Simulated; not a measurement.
# ThGe2 (Cmmm): zero-pressure volume and bulk modulus with r²SCAN + rVV10

An exercise on one series of results from a longer session: the logs are not shown, and one member is left open.

Method: DFT r²SCAN + rVV10, scalar-relativistic, plane waves, PAW.

7 further runs of the same task are left out: 1 that didn't finish, 6 set aside as unsound or not needed.

## The system as given

The structure is orthorhombic, space group Cmmm (No. 65). Conventional cell: a = 4.064 Å, b = 16.706 Å, c = 4.174 Å, α = 90.00°, β = 90.00°, γ = 90.00°. Around Ge (site symmetry m2m) lie 2 Ge at 2.60 Å. Around Ge (site symmetry mmm) lie 4 Ge at 2.91 Å and 4 Th at 3.07 Å. Ge (site symmetry mmm) has 4 Ge at 2.91 Å and 4 Th at 3.11 Å as nearest neighbours. Around Th (site symmetry m2m) lie 10 Ge at 3.07 to 3.40 Å.

Coordinates:

```cif
data_structure
_symmetry_space_group_name_H-M 'Cmmm'
_symmetry_Int_Tables_number 65
_cell_length_a 4.0638
_cell_length_b 16.7059
_cell_length_c 4.1743
_cell_angle_alpha 90.000
_cell_angle_beta 90.000
_cell_angle_gamma 90.000
_cell_volume 283.40
loop_
_atom_site_label
_atom_site_type_symbol
_atom_site_symmetry_multiplicity
_atom_site_Wyckoff_symbol
_atom_site_fract_x
_atom_site_fract_y
_atom_site_fract_z
_atom_site_occupancy
Ge1 Ge 4 j 0.00000 0.70153 0.50000 1
Ge2 Ge 2 b 0.50000 0.00000 0.00000 1
Ge3 Ge 2 d 0.00000 0.00000 0.50000 1
Th1 Th 4 i 0.00000 0.86217 0.00000 1
```

This cell comes from an earlier session at PBE: 23.616 Å³/atom at 0.00 GPa, on a 6×6×6 mesh, a metal on this mesh.

The first run:

The input, input.yaml:

```yaml
crystal:
  lattice:
    - [2.0319248483, -8.3529505766, 0.0]
    - [2.0319248483, 8.3529505766, 0.0]
    - [0.0, 0.0, 4.17433162]
  atoms:
    - { symbol: Ge, position: [0.2984727781, 0.7015272219, 0.5] }
    - { symbol: Ge, position: [0.7015272219, 0.2984727781, 0.5] }
    - { symbol: Ge, position: [0.5, 0.5, 0.0] }
    - { symbol: Ge, position: [0.0, 0.0, 0.5] }
    - { symbol: Th, position: [0.1378331886, 0.8621668114, 0.0] }
    - { symbol: Th, position: [0.8621668114, 0.1378331886, 0.0] }
basis:
  ecutwfc: 500
  ecutrho_ratio: 4
kpoints:
  mp_grid: { grid: [6, 6, 6] }
hamiltonian:
  xc: r2scan
  dispersion: rvv10
scf:
  occupations: { method: gaussian, width: 0.05 }
output:
  forces: true
  stress: true
  eigenvalues: true
relax:
  f_tol: 0.02
  max_steps: 40
  cell: { stress_tol: 0.2, fix: [volume] }
```

Launch:

```console
> dft run input.yaml --threads 8 --pin off --max-ram 12288MiB --backend cpu --events-out ev --progress --plain --runs-dir out
```

Steps of the session up to this table: At the given cell; Stepping to 23.385 Å³/atom; Stepping to 23.253 Å³/atom; Volume × 0.98 of the new zero; Volume × 1.02 of the new zero; Volume × 0.96 of the new zero; Volume × 1.04 of the new zero.

One table of the session follows, with a row left open; its other results are not shown here.

It belongs to the step «Energy and pressure against volume». 

```
volume (Å³/atom)  energy (meV/atom)  pressure (GPa)
          22.323              12.02            4.31
          22.788               2.87            2.04
          23.253               0.00           -0.01
          23.718                  ?               ?
          24.183              10.52           -3.49
```

**Question.** Estimate the row for volume (Å³/atom) = 23.718.

Worked estimate for «energy (meV/atom)». A straight line through the neighbours (23.253, 0.00) and (24.183, 10.52) gives 0.00 + (10.52 − 0.00) × (23.718 − 23.253) / (24.183 − 23.253) = 5.26; a parabola fitted to 3 rows on both sides gives 2.55.

**Answer.** energy (meV/atom): 2.74; pressure (GPa): -1.84. In «energy (meV/atom)» the line misses by +2.52 and the parabola by -0.19.

Timing: 8 of the runs behind this (inputs of 6 atoms) took 12 to 77 s of wall time each (median 62 s), on 8 threads of Arm Neoverse N1. Of these: PBE fixed-volume relaxation, 12 s. The hosts were shared, so the times are rough. The program was a development build.
